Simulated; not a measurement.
**TiSi: how the plane-wave cutoff moves the results**

The calculation used an electronic-structure code, DFT PBE, scalar-relativistic, plane waves, PAW.

```
CELL_PARAMETERS angstrom
3.79895 0.00000 0.00000
0.00000 1.80670 2.13948
0.00000 -1.80670 2.13948
ATOMIC_POSITIONS crystal
Ti 0.00000 0.04484 0.04484
Si 0.50000 0.55666 0.55666
```

```json
{
 "Γ-centred k-mesh": "12×16×16",
 "occupation rule": "Gaussian smearing, 0.1 eV",
 "spin treatment": "unpolarised",
 "valence charge of the PAW sets": "Ti 12, Si 4"
}
```

The atoms are held and the plane-wave cutoff is swept. Energies are extrapolated to zero smearing and count from the reference run, 850 eV. The cell isn't necessarily relaxed at this level. Pressure is positive in compression and holds a correction for the finite cutoff (Pulay stress).

Times are rough; the reference took 43 s on 1 thread of Intel(R) Xeon(R) Platinum 8259CL CPU @ 2.50GHz (Skylake/Cascade Lake), on a shared host, peak memory 0.92 GiB.

**Question.** One run gave ΔE = 510 meV/atom and P = -0.29 GPa. Which plane-wave cutoff did it use, of 150, 200, 250, 300, 350, 380, 420, 460, 520, 600, 700?

**Answer.** 250 eV. All runs:

```tsv
cutoff (eV)	ΔE (meV/atom)	P (GPa)	largest change of a force component (eV/Å)	plane waves at Γ	wall time (s)
150	11797	-21.18	0.034	121	9.4
200	2821	5.38	0.038	193	10
250	510	-0.29	0.012	261	9.7
300	71.9	-0.26	0.003	337	11
350	6.66	-0.09	0.001	441	15
380	1.93	-0.10	0.000	491	15
420	1.03	-0.10	0.000	573	24
460	0.74	-0.11	0.000	657	20
520	0.40	-0.11	0.000	787	25
600	0.23	-0.12	0.000	1005	25
700	0.09	-0.12	0.000	1231	32
850	0.00	-0.12	0.000	1645	43
```